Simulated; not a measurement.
**YSe (Fm-3m) under several functionals**

Plane-wave DFT with scalar-relativistic PAW potentials. The same structure was relaxed (cell and atoms, symmetry kept) in separate runs at each level. No spin polarisation.

Q: How do the levels PBE, PBEsol, r2SCAN compare?

A:
```tsv
level	cutoff (eV)	k mesh	V (Å³/atom)	a (Å)	B0 (GPa)
PBEsol	420	12×12×12	23.021	5.689	87
r2SCAN	500	12×12×12	23.877	5.759	84
PBE	420	12×12×12	24.007	5.770	–
```

The usual order of volumes, PBEsol < PBE, holds here (23.021, 24.007 Å³/atom). As a rule PBEsol, built on the gradient expansion of slowly varying densities, lies between LDA and PBE; PBE's stronger gradient term for exchange weakens bonds. r2SCAN lies 0.5 % under PBE in volume. B0 goes from 87.2 to 84.1 GPa as the volume grows by 3.7 %; on one curve with B' = 4.4 the volume alone, B ∝ V^(−B'), would give 74.3 GPa, and the rest of the difference is the functional's own stiffness.

Spin polarisation was left out, and a magnetic state may lie lower.

Run times: 11 of the runs behind this (inputs of 2 atoms) took 2.8 to 38 s of wall time each (median 6.8 s), on 1 to 2 threads of Arm Neoverse V1 or Arm Neoverse V2. The hosts were shared, and the program was a development build.
